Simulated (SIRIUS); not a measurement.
**PtS under changes of volume**

One of the cells (19.045 Å³/atom); the others are scaled copies at fixed shape and fractional positions:

```
Pt S
1.0
     3.51760    0.00000    0.00000
     0.00000    3.51760    0.00000
     0.00000    0.00000    6.15680
Pt S
2 2
Direct
  0.00000 0.50000 0.00000
  0.50000 0.00000 0.50000
  0.00000 0.00000 0.25000
  0.00000 0.00000 0.75000
```

The cell comes from a database or a generator and needn't be the stable form of this composition.

* Program: SIRIUS 7.12.0
* Functional: PBEsol
* Potentials or basis: all-electron FP-LAPW
* Cutoff: 225 eV
* Basis: apw+lo standard
* k mesh: 8 × 8 × 5
* Occupations: fermi-dirac, width 0.05 eV
* Spin: no spin polarisation

```tsv
volume (Å³/atom)	energy over the lowest point (meV/atom)	gap on the mesh (eV)
17.552	?	?
17.925	4.24	0.64
18.298	0.00	0.53
19.045	13.70	0.35
19.419	29.85	0.27
19.792	51.27	0.19
```

Problem. What does the run at 17.552 Å³/atom give?

Solution. Energy over the lowest point 16.94 meV/atom; gap on the mesh 0.74 eV.

Worked out: A Birch-Murnaghan fit of order 3 (a polynomial in V^(-2/3)) to the other rows has its minimum at 18.31 Å³/atom with B0 = V·E''(V) = 161 GPa and B' = 5.2 at fixed shape and positions, which overstates the stiffness. It gives 17.16 meV/atom at 17.552 Å³/atom, against the run's 16.94. A straight line through the other rows of the gap, of slope -4.51 eV per unit of ln V (its deformation potential), extrapolates to 0.73 eV, against the run's 0.74.

Energies are extrapolated to zero smearing.

Caveats: spin-orbit coupling is left out, which moves the levels of the heavy elements; an odd mesh through Γ misses points on the zone boundary, where band edges often lie.

Cost: 6 timed runs behind this (PBEsol equation of state; inputs of 4 atoms) took 4.3 to 5.1 min of wall time each (median 4.8 min), on 2 threads of Arm Neoverse V2. The hosts were shared with other jobs.
